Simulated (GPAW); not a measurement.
SrO in GPAW: the effect of dispersion

The system is SrO.

```
Sr O
1.0
     0.00000    2.56630    2.56630
     2.56630    0.00000    2.56630
     2.56630    2.56630    0.00000
Sr O
1 1
Direct
  0.50000 0.50000 0.50000
  0.00000 0.00000 0.00000
```

Alike in all runs:

```yaml
Program: GPAW 26.7.0
Task: relaxation of cell and atoms
Functional: PBEsol
Potentials_or_basis: PAW data sets generated in the run's folder for this functional
Cutoff: 800 eV
Basis: pw
k_mesh: 9 × 9 × 9
Occupations: fermi-dirac, width 0.05 eV
Spin: no spin polarisation
```

Each run relaxes the cell or the atoms first.

Q: One run gave: relaxed volume 16.90 Å³/atom; gap on the mesh 3.31 eV. Which dispersion did it use?
A. D3(BJ)-ATM
B. none
C. D3
D. D3(BJ)
E. D4

A: B.

| dispersion | relaxed volume (Å³/atom) | gap on the mesh (eV) |
| --- | --- | --- |
| none | 16.90 | 3.31 |
| D3 | 16.59 | 3.30 |
| D3(BJ) | 16.44 | 3.29 |
| D3(BJ)-ATM | 16.49 | 3.29 |
| D4 | 16.72 | 3.30 |

Caveats: the real-space grid changes only in steps as the cell moves; an odd mesh through Γ misses points on the zone boundary, where band edges often lie; the relaxation stopped at its first step, so nothing moved (some runs).

A gap of «none» marks a metal or a gap under the smearing width.

Run times: 5 timed runs behind this (inputs of 2 atoms) needed 17 to 85 s of wall time each (median 44 s), on one thread of Arm Neoverse V2. Among them: PBEsol cell relaxation, 17 s; PBEsol+D3 cell relaxation, 41 s; PBEsol+D3(BJ) cell relaxation, 45 s; PBEsol+D4 cell relaxation, 85 s. The times give a sense of scale, and aren't a controlled comparison. The hosts were shared, so the times are rough.
